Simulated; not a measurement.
**TiPd: how the axes shrink under pressure**

TiPd, P4/mmm, a = 2.841 Å, c = 3.867 Å. The structure is a Materials Project entry; whether it is the stable form wasn't checked. The program: PBE, PAW, 420 eV, Γ-centred 14×14×12 mesh on 2 atoms, Gaussian smearing 0.10 eV; no spin polarisation. Cell and atoms are relaxed at each pressure, and no other structure is tried, so the rows at high pressure may lie past a change of phase. y = 100 ln(c/c0) with c0 = 3.8670 Å, so nearly a change in per cent. The pressures are the targets, met within 0.04 GPa.

| P (GPa) | y | 100 ln(a/a0) |
| --- | --- | --- |
| -3.0 | 0.44 | 0.80 |
| 0.0 | 0.00 | 0.00 |
| 3.0 | -0.40 | -0.72 |
| 8.0 | ? | ? |
| 15.0 | -1.72 | -3.19 |
| 30.0 | -3.33 | -5.37 |
| 60.0 | -5.78 | -8.62 |

Fit y = c1 P + c2 P² to the other rows, give the linear compressibility along c, and predict the missing y.

Least squares on the rows shown. y = −0.1247 P + 0.0004725 P². The linear compressibility along c is −c1/100 = 1.25 per TPa, against 2.24 along a from the same fit to the last column (its missing entry is -1.86): the crystal is softer along a at low pressure. The runs next to zero pressure give 1.41 and 2.56, so a parabola over the whole range misstates the start. At P = 8.0 the fit asked for gives -0.97. The run gave -0.95, so the fit is 0.02 too low, within the rms miss on the fitted rows (0.04).

The mesh isn't the same in all rows (14×14×12, 16×16×12).

Timing: 7 of the runs behind this (inputs of 2 atoms) took 30 to 57 s of wall time each (median 36 s), on one thread (processor not recorded). For example: PBE cell relaxation, 54 s. The program was a development build.
